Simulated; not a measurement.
**Notes on AlCuS2**

```
CELL_PARAMETERS angstrom
-2.69386 2.69386 5.28426
2.69386 -2.69386 5.28426
2.69386 2.69386 -5.28426
ATOMIC_POSITIONS crystal
S 0.37500 0.39500 0.52000
S 0.60500 0.12500 0.98000
S 0.87500 0.85500 0.48000
S 0.14500 0.62500 0.02000
Al 0.50000 0.50000 0.00000
Al 0.25000 0.75000 0.50000
Cu 0.00000 0.00000 0.00000
Cu 0.75000 0.25000 0.50000
```

Single point with r2SCAN, with U_eff = 1.94 eV on Cu d (all-electron-ortho-atomic projectors), collinear spin. Cutoff 500 eV, PAW datasets, 5×5×5 Γ-centred k mesh, fermi-dirac filling (width 0.0437 eV).

The state carries no moments; the state need not be the lowest.

Problem. What does the stress say?

Solution. The pressure is -2.1 GPa (compression positive), so with the atoms held at these fractions the cell would first shrink.

Problem. Which atom feels the largest force, and which way?

Solution. The largest is on S3 (and as large on other atoms): 0.52 eV/Å, components (0.52, 0.00, 0.00). It makes 123° with the line to a nearest neighbour, Al5 at 2.26 Å.

Problem. Give the Bader charges.

Solution. Bader charges in e: Al +2.35, Cu +0.52, S -1.43. In the mean Al gives up most and S takes most.

Problem. What is the band gap?

Solution. The gap is 2.59 eV, direct at the points sampled.

Problem. Which orbitals make up the band edges?

Solution. Within 0.7 eV of the edges, the states project mainly on Cu d (57 %) and S p (38 %) below the gap and on Al p (41 %) and S s (16 %) above it.

Origin: a database entry at a rescaled volume. Caveats: the input typed no starting moments.

Run time: the run behind this (8 atoms in its input) took 2.2 min of wall time on one thread (processor not recorded). The program was a development build.
